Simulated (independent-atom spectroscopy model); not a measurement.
# AlSbO₄: calculated X-ray and electron spectroscopy data

Density 5.79 g/cm³ (from a DFT-relaxed cell); formula mass 213 g/mol; mass fractions Al 12.7 %, Sb 57.2 %, O 30.1 %.

**Photoelectron survey.** Simulated without chemical shifts from Dirac-Slater cross sections, dipole angular factors and TPP-2M paths; analyser transmission is flat. The TPP-2M gap parameter is set to 0, which shortens the paths if the solid is an insulator. At this photon energy non-dipole terms are ignored and TPP-2M is extrapolated. Listed are full shells bound by more than 14 eV, with kinetic energy above 150 eV and area above 1 % of the strongest (a doublet is listed only if both partners pass the cuts on binding and kinetic energy, and then whole if its stronger partner passes 1 %); Auger lines and the 2s levels of N, O and F are left out, and shallow levels are bands in real solids.

Conditions: photon energy 9251.7 eV, 54.7° between source and analyser.

```
binding energy (eV)  assignment  relative intensity
               95.6       Sb 4p                 7.5
              117.8       Al 2s                 1.1
              153.2       Sb 4s                 4.3
              528.2    Sb 3d5/2                 5.9
              532.0        O 1s                 8.6
              537.5    Sb 3d3/2                 4.3
              766.4    Sb 3p3/2                24.2
              812.7    Sb 3p1/2                14.0
              940.0       Sb 3s                19.0
             1559.0       Al 1s                14.5
             4132.0    Sb 2p3/2               100.0
             4380.0    Sb 2p1/2                56.4
             4698.0       Sb 2s                56.5
```

**X-ray fluorescence.** Simulated primary fluorescence of a thick homogeneous sample (Sherman equation, xraylib cascade cross sections); no secondary enhancement or detector response. Only a fixed set of main lines is modelled (Kα, Kβ; from Sc Lℓ, Lη, Lα, Lβ1-4,6,15, Lγ1-3; from Gd Mα and Mβ, which are rough), and Siegbahn partners within 80 eV are merged at their weighted mean. Lines under 1 keV or 0.3 % are left out.

Conditions: 12 keV photons, incidence 30°, take-off 60° from the surface.

| energy (keV) | assignment | relative intensity | depth (μm) |
| --- | --- | --- | --- |
| 1.487 | Al Kα1,2 | 0.70 | 0.56 |
| 3.188 | Sb Lℓ | 2.9 | 2.7 |
| 3.437 | Sb Lη | 1.4 | 3.2 |
| 3.604 | Sb Lα1,2 | 100.0 | 3.5 |
| 3.844 | Sb Lβ1 | 59.9 | 4.0 |
| 3.915 | Sb Lβ3,4 | 33.5 | 4.1 |
| 3.980 | Sb Lβ6 | 0.94 | 4.2 |
| 4.101 | Sb Lβ2,15 | 16.2 | 4.5 |
| 4.349 | Sb Lγ1 | 4.8 | 2.5 |
| 4.600 | Sb Lγ2,3 | 3.6 | 2.2 |

The depth is the 1/e sampling depth of each line in this geometry.
